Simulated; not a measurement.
A run on TiCo₃ that went wrong

Someone meant to compute TiCo₃ with PBE, plane waves and PAW and wrote this input.

```yaml
crystal:
  lattice:
    - [3.614, 0.0, 0.0]
    - [0.0, 3.614, 0.0]
    - [0.0, 0.0, 3.614]
  atoms:
    - { symbol: Ti, position: [0.0, 0.0, 0.0] }
    - { symbol: Co, position: [0.0, 0.5, 0.5] }
    - { symbol: Co, position: [0.5, 0.0, 0.5] }
    - { symbol: Co, position: [0.5, 0.5, 0.0] }
basis:
  ecutwfc: 420
kpoints:
  mp_grid: { grid: [12, 12, 12] }
hamiltonian:
  xc: pbe
scf:
  occupations: { method: gaussian, width: 0.1 }
output:
  forces: true
  stress: true
  eigenvalues: true
magnetization:
  spin_orbit: true
```

Command:

```bash
dft run input.yaml --threads 1 --pin off --max-ram 2560MiB --backend cpu --events-out ev --progress --plain --runs-dir out
```

The program printed:

```text
Error: inconsistent input (magnetization.spin_orbit, magnetization.noncollinear): true requires noncollinear: true — spin–orbit coupling acts on 2-spinor wavefunctions; set both flags
```

Problem. Why did this happen?

Solution. The fault is spin-orbit coupling without non-collinear spin. The coupling acts on two-component spinors. The cure is the spin-orbit key removed, as no coupling was intended (to keep it, non-collinear spin must be switched on).

Fix:

```diff
 crystal:
   atoms:
-    - { symbol: Ti, position: [0.0, 0.0, 0.0] }
-    - { symbol: Co, position: [0.0, 0.5, 0.5] }
-    - { symbol: Co, position: [0.5, 0.0, 0.5] }
-    - { symbol: Co, position: [0.5, 0.5, 0.0] }
+    - { symbol: Ti, position: [0.0, 0.0, 0.0], spin: -0.43 }
+    - { symbol: Co, position: [0.0, 0.5, 0.5], spin: 1.24 }
+    - { symbol: Co, position: [0.5, 0.0, 0.5], spin: 1.24 }
+    - { symbol: Co, position: [0.5, 0.5, 0.0], spin: 1.24 }
 magnetization:
-  spin_orbit: true
+  spin_polarized: true
```

The mended run converges, with a pressure of -1.49 GPa, no gap, site moments (μB) Ti -0.40, Co +1.12 (×3).

Time of the mended run: 71 s on 1 thread of Intel(R) Xeon(R) Processor @ 2.50GHz (Skylake/Cascade Lake), with other jobs on the host, peak memory 0.61 GiB.